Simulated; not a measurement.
## NiHg: frozen-core PAW against all-electron methods

```
CELL_PARAMETERS angstrom
3.14251 0.00000 0.00000
0.00000 3.14251 0.00000
0.00000 0.00000 3.30103
ATOMIC_POSITIONS crystal
Ni 0.50000 0.50000 0.50000
Hg 0.00000 0.00000 0.00000
```

Atom numbers follow the list: Ni1, Hg2.

The cell is the one relaxed in the Materials Project (mp-1057320), not relaxed further here; entries there can be hypothetical. The listed cell was then made from it by scaling, straining or moving an atom.

Spin polarisation is left out, and whether a magnetic state lies lower isn't shown here.

No spin–orbit coupling, which matters for the heavy atoms here.

Levels of theory: DFT, LDA, PAW with the program's default frozen-core files, scalar-relativistic; DFT, LDA, all-electron LAPW, scalar-relativistic.

For PAW: a Γ-centred 11×11×10 k mesh, Fermi–Dirac smearing of 0.05 eV, cutoff 420 eV, no spin polarisation; the PAW files were made with PBE, and the program remakes their frozen cores for this functional. LAPW targets a basis error of 0.25 meV/atom. The runs share mesh, smearing and spin set-up. Plane-wave (PAW) pressures include the program's estimate of the Pulay term.

Stress and pressure are positive in compression.

The cell's volume is scaled by 1.04.

```tsv
quantity	PAW	LAPW
pressure (GPa)	-15.80	-15.80
stress xx (GPa)	-15.73	-15.73
stress zz (GPa)	-15.94	-15.94
```

PAW's pressure differs from the LAPW value by about 0.01 GPa or less.

Of two timed runs behind this (inputs of 2 atoms), the shorter needed 9 s of wall time and the longer 60 s, on one thread of Arm Neoverse V1. Launch command: `dft run input.yaml --threads 1 --pin off --max-ram 2048MiB --backend cpu --events-out ev --progress --plain --runs-dir out`. The hosts were shared, so the times are rough. The program was a development build.
